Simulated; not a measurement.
The system is CuO.

```
Cu O
1.0
     0.00000    2.11656    2.11656
     2.11656    0.00000    2.11656
     2.11656    2.11656    0.00000
Cu O
1 1
Direct
  0.02950 0.02810 0.90803
  0.47050 0.47190 0.59197
```

The cell comes from a database or a generator and needn't be the stable form of this composition.

Base run:

```yaml
Program: an electronic-structure code
Functional: PBEsol
Potentials_or_basis: built-in PAW
Cutoff: 420 eV
Density_cutoff: 1680 eV
k_mesh: 11 × 11 × 11
Occupations: fermi-dirac, width 0.05 eV
Spin: no spin polarisation
Hubbard_terms: Cu d U = 5.3 eV
```

Its results: band gap on the k mesh none (metal or under the smearing width); pressure 11.9 GPa; largest force 1.121 eV/Å.

**Question.** The run is repeated on the same cell with these changes: functional from PBEsol to LDA. What comes out?

**Answer.** Band gap on the k mesh none (metal or under the smearing width); pressure 4.4 GPa; largest force 0.947 eV/Å.

LDA binds more tightly than PBEsol, so the same cell stands under less pressure.

Caveats: an odd number of electrons without spin polarisation forces a metal; a magnetic or distorted state may lie lower; the run has no spin polarisation; U without spin polarisation on a metal has little footing; the PAW data sets come from PBE, with cores solved anew for the run's functional, which leaves a small shift of forces and pressure.

Not every run made on this cell is shown here.

Wall-clock times with 2 atoms in the input: PBEsol+U band structure, 19 s on 2 threads of Arm Neoverse V2; LDA+U band structure, 25 s on 2 threads of Arm Neoverse V1. Launch command: `dft run input.yaml --threads 2 --pin off --max-ram 5632MiB --backend cpu --events-out ev --progress --plain --runs-dir out`. This isn't a like-for-like benchmark. The hosts were shared, so the times are rough. The program was a development build.
